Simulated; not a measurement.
# TaNi2: strain energy, fitted

TaNi2, I4/mmm, a = 3.136 Å, c = 7.793 Å. The structure is a Materials Project entry; whether it is the stable form wasn't checked. The program: PBEsol, PAW, 420 eV, Γ-centred 12×12×6 mesh on 6 atoms, Gaussian smearing 0.10 eV; no spin polarisation. Series: strain along c alone, the other axes held, atoms relaxed; x is the strain in per cent. y is the free energy over the unstrained cell, V0 = 12.771 Å³/atom.

```
x (%) y (meV/atom)
 -6.0             ?
 -4.0         30.59
 -2.0          7.25
  0.0          0.00
  2.0          6.34
  4.0         23.97
  6.0         50.83
```

Q: Fit y = c2 x² + c3 x³ to the other rows, turn c2 into a modulus, and predict the missing energy.

A: Least squares on the rows shown. y = 1.7094 x² − 0.049916 x³. In eV per unit strain² c2 is 17.09; this is C33 with relaxed ions (E = ½ C33 V0 ε²): 2 × 17.09 × 160.2 / (12.771) = 429 GPa. At x = -6.0 the fit asked for gives 72.32 meV/atom. The run gave 72.89 meV/atom, so the fit is 0.57 meV/atom too low, 0.78 % of the span of the series, against an rms of 0.10 meV/atom on the fitted rows. The row lies outside the fitted range. With a term in x⁴ added, a fit to the same known rows predicts 73.18 meV/atom, a smaller miss on the other side.

Spin–orbit coupling is left out, which can shift energies with elements as heavy as these.

Wall times with 6 atoms in the input, where recorded: PBEsol single point, 29 s; PBEsol relaxation (6 runs), 57 to 98 s each. They ran on one thread (processor not recorded). The times give a sense of scale, and aren't a controlled comparison. The program was a development build.
